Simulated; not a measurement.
# Ni on a Sn site in Sn

These are results of DFT PBE, scalar-relativistic, plane waves, PAW, not measurements. Run with 420 eV cutoff, 3×3×3 k-mesh, Gaussian smearing of 0.10 eV, collinear spin.

Host crystal, relaxed:

```
Sn
1.0
     0.00000    3.32911    3.32911
     3.32911    0.00000    3.32911
     3.32911    3.32911    0.00000
Sn
2
Direct
  0.00000 0.00000 0.00000
  0.25000 0.25000 0.25000
```

Supercell of 32 atoms, rows in host cell vectors: -3 1 1; 1 1 -3; 1 -3 1. Atoms relax at the host's cell, keeping the symmetry that the supercell leaves at the site. The cell is small, so energies carry finite-size errors of tenths of an eV. The host is a metal. Atoms are taken from and returned to the elements' standard states.

The starting moments were lost, and the run ended without a moment.

Defect: Ni on a Sn site set at (0.000, 0.000, 0.000) of the host cell. Before relaxation its nearest neighbours are 4 Sn at 2.88 Å.

```json
{"charge": "0", "E_f at the valence band top (eV)": "1.30", "moment (μB)": "0.00", "largest move (Å)": "0.37", "atoms near the site": "4 Sn at 2.51 Å"}
```

Cost: 2 runs of about 44 core-minutes in all, on Arm Neoverse V2 (shared hosts).